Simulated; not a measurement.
SiC (Moissanite 3C):

```
Si C
1.0
     0.00000    2.17900    2.17900
     2.17900    0.00000    2.17900
     2.17900    2.17900    0.00000
Si C
1 1
Direct
  0.00000 0.00000 0.00000
  0.75000 0.75000 0.75000
```

Base run:

```yaml
Program: an electronic-structure code
Functional: PBE
Potentials_or_basis: all-electron LAPW, scalar-relativistic
Cutoff: 349 eV
Density_cutoff: 1395 eV
Basis_error_allowed: 0.001 eV/atom
k_mesh: 10 × 10 × 10
Occupations: fermi-dirac, width 0.05 eV
Spin: no spin polarisation
```

Its results: band gap on the k mesh 1.36 eV, indirect (least direct gap 4.55 eV); pressure 3.3 GPa.

Task: After a change of settings the same cell gave: band gap on the k mesh 1.70 eV, indirect (least direct gap 4.82 eV); pressure 7.9 GPa. Which change was it?
A. functional from PBE to PBEsol; potentials or basis from all-electron LAPW, scalar-relativistic to all-electron LAPW, non-relativistic
B. functional from PBE to PBEsol; potentials or basis from all-electron LAPW, scalar-relativistic to all-electron PAW datasets made for the crystal
C. functional from PBE to BLYP
D. potentials or basis from all-electron LAPW, scalar-relativistic to all-electron PAW datasets made for the crystal; occupations from fermi-dirac, width 0.05 eV to fixed

Result: C.

BLYP binds less tightly than PBE, so the same cell stands under more pressure.

Not every run made on this cell is shown here.

Run times: 9 timed runs behind this (inputs of 2 atoms) needed 4.3 to 33 s of wall time each (median 11 s), on one thread of various AMD EPYC, Arm Neoverse and Intel Xeon processors. For example: PBE single point (3 runs), 4.3 to 11 s each; BLYP band structure, 11 s; PBEsol band structure (2 runs), 22 to 23 s each. The times give a sense of scale, and aren't a controlled comparison. The hosts were shared with other jobs. The program was a development build.
